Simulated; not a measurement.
## Ba₂PdO₃ at several levels of theory

One geometry, relaxed with PBE, and single points on it; plane waves with PAW potentials, scalar-relativistic unless the row names spin-orbit coupling. No spin polarisation. Meshes are on the primitive cell of 6 atoms. Gaps are the least over mesh and band path; pressure is positive in compression. Smearing is Gaussian, 0.10 eV.

```cif
data_structure
_symmetry_space_group_name_H-M 'Immm'
_symmetry_Int_Tables_number 71
_cell_length_a 3.8732
_cell_length_b 4.1337
_cell_length_c 13.3726
_cell_angle_alpha 90.000
_cell_angle_beta 90.000
_cell_angle_gamma 90.000
_cell_volume 214.10
loop_
_atom_site_label
_atom_site_type_symbol
_atom_site_symmetry_multiplicity
_atom_site_Wyckoff_symbol
_atom_site_fract_x
_atom_site_fract_y
_atom_site_fract_z
_atom_site_occupancy
Ba1 Ba 4 i 0.00000 0.00000 0.64541 1
Pd1 Pd 2 a 0.00000 0.00000 0.00000 1
O1 O 2 d 0.00000 0.50000 0.00000 1
O2 O 4 i 0.00000 0.00000 0.84479 1
```

| level | cutoff (eV) | k mesh | gap (eV) | pressure (GPa) | rough cost with bands (core-min) |
| --- | --- | --- | --- | --- | --- |
| PBE | 420 | 12×12×12 | 0 | 0.0 | 4 |

Task: What does LDA give on the same cell?

Result:
```
level cutoff (eV) k mesh gap (eV) pressure (GPa) rough cost with bands (core-min)
  LDA          420  12×12×12         0            -8.0                                 4
```

Spin-orbit coupling is left out except in a row that names it, which matters for the bands of heavy elements. Spin polarisation was left out, and a magnetic state may lie lower.